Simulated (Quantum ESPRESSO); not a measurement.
A calculation with Quantum ESPRESSO 7.5 of NbRu (ASE script, Cartesian positions):

File run.py:

```python
import numpy as np
from ase.calculators.espresso import Espresso, EspressoProfile
from ase.io import read

atoms = read('NbRu.xyz')

input_data = {
    'control': {'calculation': 'scf', 'prefix': 'pwscf', 'outdir': './tmp', 'tprnfor': True, 'tstress': True, 'disk_io': 'nowf'},
    'system': {'ecutwfc': 45.0, 'ecutrho': 360.0, 'nbnd': 22, 'occupations': 'smearing', 'smearing': 'fd', 'degauss': 0.00367493},
    'electrons': {'conv_thr': 4e-10, 'electron_maxstep': 120, 'mixing_beta': 0.5},
}
pseudopotentials = {'Nb': 'nb_pbesol_v1.uspp.F.UPF', 'Ru': 'ru_pbesol_v1.2.uspp.F.UPF'}
profile = EspressoProfile(command='mpirun -n 2 pw.x -nk 2', pseudo_dir='pseudo')
dft = Espresso(profile=profile, input_data=input_data, pseudopotentials=pseudopotentials, kpts=(8, 8, 8), koffset=(0, 0, 0))
atoms.calc = dft

print(f'energy {atoms.get_potential_energy():.8f} eV')
print('forces (eV/A)')
print(np.round(atoms.get_forces(), 6))
print('stress (eV/A^3, Voigt)')
print(np.round(atoms.get_stress(), 8))
print(f'Fermi level {dft.get_fermi_level():.4f} eV')
```

File NbRu.xyz:

```xyz
2
Lattice="3.1840000000 0.0000000000 0.0000000000 0.0000000000 3.1840000000 0.0000000000 0.0000000000 0.0000000000 3.1840000000" Properties=species:S:1:pos:R:3 pbc="T T T"
Ru     1.5920000000      1.5920000000      1.5920000000
Nb     0.0000000000      0.0000000000      0.0000000000
```

Potentials or basis: GBRV 1.5 PBEsol.

Launch:

```bash
$ OMP_NUM_THREADS=1 python run.py
```

**Question.** Write the same calculation in another form: native input, structure typed inline.

**Answer.** As run:

File pw.in:

```
&CONTROL
  calculation = 'scf'
  prefix = 'pwscf'
  outdir = './tmp'
  pseudo_dir = './pseudo'
  tprnfor = .true.
  tstress = .true.
  disk_io = 'low'
/
&SYSTEM
  ibrav = 0
  nat = 2
  ntyp = 2
  ecutwfc = 45
  ecutrho = 360
  nbnd = 22
  occupations = 'smearing'
  smearing = 'fd'
  degauss = 0.00367493
/
&ELECTRONS
  conv_thr = 4d-10
  electron_maxstep = 120
  mixing_beta = 0.5
/
ATOMIC_SPECIES
Ru   101.0700 ru_pbesol_v1.2.uspp.F.UPF
Nb    92.9064 nb_pbesol_v1.uspp.F.UPF
CELL_PARAMETERS angstrom
   3.1840000000    0.0000000000    0.0000000000
   0.0000000000    3.1840000000    0.0000000000
   0.0000000000    0.0000000000    3.1840000000
ATOMIC_POSITIONS crystal
Ru     0.5000000000    0.5000000000    0.5000000000
Nb     0.0000000000    0.0000000000    0.0000000000
K_POINTS automatic
8 8 8 0 0 0
```

The input pp_density.in:

```
&INPUTPP
  prefix = 'pwscf'
  outdir = './tmp'
  filplot = 'density.dat'
  plot_num = 0
/
&PLOT
  nfile = 1
  filepp(1) = 'density.dat'
  iflag = 3
  output_format = 6
  fileout = 'density.cube'
/
```

File pp_potential.in:

```
&INPUTPP
  prefix = 'pwscf'
  outdir = './tmp'
  filplot = 'potential.dat'
  plot_num = 11
/
&PLOT
  nfile = 1
  filepp(1) = 'potential.dat'
  iflag = 3
  output_format = 6
  fileout = 'potential.cube'
/
```

Potentials or basis: GBRV 1.5 PBEsol.

Command:

```sh
$ OMP_NUM_THREADS=1 mpirun -n 2 pw.x -nk 2 -in pw.in > pw.out
$ OMP_NUM_THREADS=1 mpirun -n 1 pp.x -in pp_density.in > pp_density.out
$ OMP_NUM_THREADS=1 mpirun -n 1 pp.x -in pp_potential.in > pp_potential.out
```

Both were run:

|  | ASE script, Cartesian positions | native input, structure typed inline |
| --- | --- | --- |
| Pressure | -10.1 GPa | -10.1 GPa |
| Band gap on the k mesh | none (metal or under the smearing width) | none (metal or under the smearing width) |

Keys that steer only the numerical path or the files written may differ.

Of two timed runs behind this (PBEsol single point; inputs of 2 atoms), the shorter took 7.9 s of wall time and the longer 9.7 s, on 2 MPI ranks of Arm Neoverse V2. The hosts were shared with other jobs, which can slow a run.
